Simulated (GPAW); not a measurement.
Crystal: Ag3Au.

```
CELL_PARAMETERS angstrom
4.11109 0.00000 0.00000
0.00000 4.11109 0.00000
0.00000 0.00000 4.11109
ATOMIC_POSITIONS crystal
Au 0.00000 0.00000 0.00000
Ag 0.50000 0.50000 0.00000
Ag 0.00000 0.50000 0.50000
Ag 0.50000 0.00000 0.50000
```

The cell comes from a database or a generator and needn't be the stable form of this composition.

- Program: GPAW 26.7.0
- Task: relaxation of cell and atoms
- Functional: PBEsol
- Dispersion: D3
- Potentials or basis: PAW data sets generated in the run's folder for this functional
- Cutoff: 600 eV
- Basis: pw
- k mesh: 6 × 6 × 6
- Occupations: fermi-dirac, width 0.05 eV
- Spin: no spin polarisation

At the start: pressure -8.2 GPa; volume 17.37 Å³/atom.

Problem. How do energy, volume and symmetry change on relaxing?

Solution. Over 4 steps the energy falls by 32.3 meV/atom and the volume is 16.23 Å³/atom (-6.6 %); space group Pm-3m (No. 221, to 0.05 Å).

Step by step:
| step | energy change (eV) | largest force (eV/Å) | pressure (GPa) | volume (Å³) |
| --- | --- | --- | --- | --- |
| 1 | 0.0000 | 0.0000 | -8.18 | 69.48 |
| 2 | -0.0317 | 0.0000 | -7.27 | 68.83 |
| 3 | -0.1261 | 0.0000 | 1.50 | 64.18 |
| 4 | -0.1291 | 0.0000 | -0.18 | 64.91 |

Final structure:
```xyz
4
Lattice="4.0189 0.0000 0.0000 0.0000 4.0189 0.0000 0.0000 0.0000 4.0189" Properties=species:S:1:pos:R:3 pbc="T T T"
Au    0.0000    0.0000    0.0000
Ag    2.0094    2.0094    0.0000
Ag    0.0000    2.0094    2.0094
Ag    2.0094    0.0000    2.0094
```

Caveat: with these Cu and Au data sets, volumes or pressures lay over 1.5 % or 2 GPa off other programs in two to four cells of ten; the real-space grid changes only in steps as the cell moves; pairwise dispersion overbinds metals, which lowers pressure and volume.

Run time: the PBEsol+D3 cell relaxation behind this (4 atoms in its input) took 2.8 min of wall time on one thread of Arm Neoverse V2. The host was shared, so the time is rough.
